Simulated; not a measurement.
## How the vibrations of YTl change with volume

Theory: DFT LDA, scalar-relativistic, plane waves, PAW. Plane waves to 420 eV; Γ-centred k mesh 12×12×12; Fermi-Dirac smearing of 0.15 eV. No spin polarisation. Phonons by linear response, acoustic sum rule imposed.

The cell, relaxed at this level:
```
Y Tl
1.0
     3.69633    0.00000    0.00000
     0.00000    3.69633    0.00000
     0.00000    0.00000    3.69633
Y Tl
1 1
Direct
  0.50000 0.50000 0.50000
  0.00000 0.00000 0.00000
```

In a metal, frequencies depend on the k mesh and the smearing, soft modes most. Spin–orbit coupling is left out, which can shift energies with elements as heavy as these.

Cells at 0.98 and 1.02 times the equilibrium volume were relaxed in shape and atoms as far as symmetry leaves them free; γ = −d ln ν / d ln V, modes matched by rank.

Task: Give the optical frequencies at Γ (cm⁻¹) at the three volumes and the mode Grüneisen parameters.

Result:
```json
{"0.98 V": "112", "V": "107", "1.02 V": "103", "γ": "2.19", "degeneracy": "3"}
```

Task: What pressures hold the two strained cells, and what bulk modulus follows?

Result: 1.45 GPa at 0.98 V and -1.30 GPa at 1.02 V, so B = −dP/d ln V ≈ 69 GPa.

Wall-clock times, where recorded: LDA single point (2 runs, 2 atoms), 3.1 to 4.1 s each; LDA cell relaxation (2 atoms), 16 s; LDA phonon run (3 runs), 34 to 45 s each. They ran on one thread of Arm Neoverse V1 or Arm Neoverse V2. The times give a sense of scale, and aren't a controlled comparison. The hosts were shared, and the program was a development build.
